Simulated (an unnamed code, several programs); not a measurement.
BPO4 (started from an entry of an open crystallographic database), relaxed with r2SCAN in the unnamed code (plane waves, PAW): space group I-4 (No. 82), tetragonal; conventional cell a = 4.352 Å, c = 6.658 Å, 10.51 Å³ an atom. B is surrounded by 4 O at 1.46 Å; P is surrounded by 4 O at 1.53 Å; O is surrounded by 1 B at 1.46 Å and 1 P at 1.53 Å. The cell was then scaled with its shape and fractional coordinates held, which makes it stiffer than a relaxed compression. No spin polarisation and no zero-point or thermal motion.

| V (Å³/atom) | E (meV/atom) |
| --- | --- |
| 9.877 | 29.55 |
| 10.507 | 0.00 |
| 10.822 | 6.32 |
| 11.137 | 24.06 |

Q: Pass a cubic E = c₀ + c₁u + c₂u² + c₃u³, with u = V − 10.586 Å³, through these points.

A: c₀ = 0.40, c₁ = +10.311, c₂ = 65.030, c₃ = -10.5713 (meV and Å³).

Q: Where is the minimum, and what bulk modulus follows?

A: dE/du = 0 at u = -0.078, so V₀ = 10.51 Å³. B = V₀ d²E/dV² = 10.51 × (2c₂ + 6c₃u) = 10.51 × 134.996 = 1419 meV/Å³, and 1 meV/Å³ is 0.16022 GPa: 227 GPa. A third-order Birch-Murnaghan fit to all five points gives 10.51 Å³ and 225 GPa.

Q: Predict the energy and the pressure at the withheld volume, 10.192 Å³.

A: With u = -0.394: E ≈ 7.08 meV and P = −dE/dV ≈ +7.35 GPa. The run gives 7.00 meV and, from its stress, +7.31 GPa.

Run times: 5 of the runs behind this (r2SCAN single point; inputs of 6 atoms) needed 12 s of wall time each, on 2 threads of Arm Neoverse V2. Launch command: `dft run input.yaml --threads 2 --pin off --max-ram 3686MiB --backend cpu --events-out ev --progress --plain --runs-dir out`. The hosts were shared, and the unnamed code was a development build.
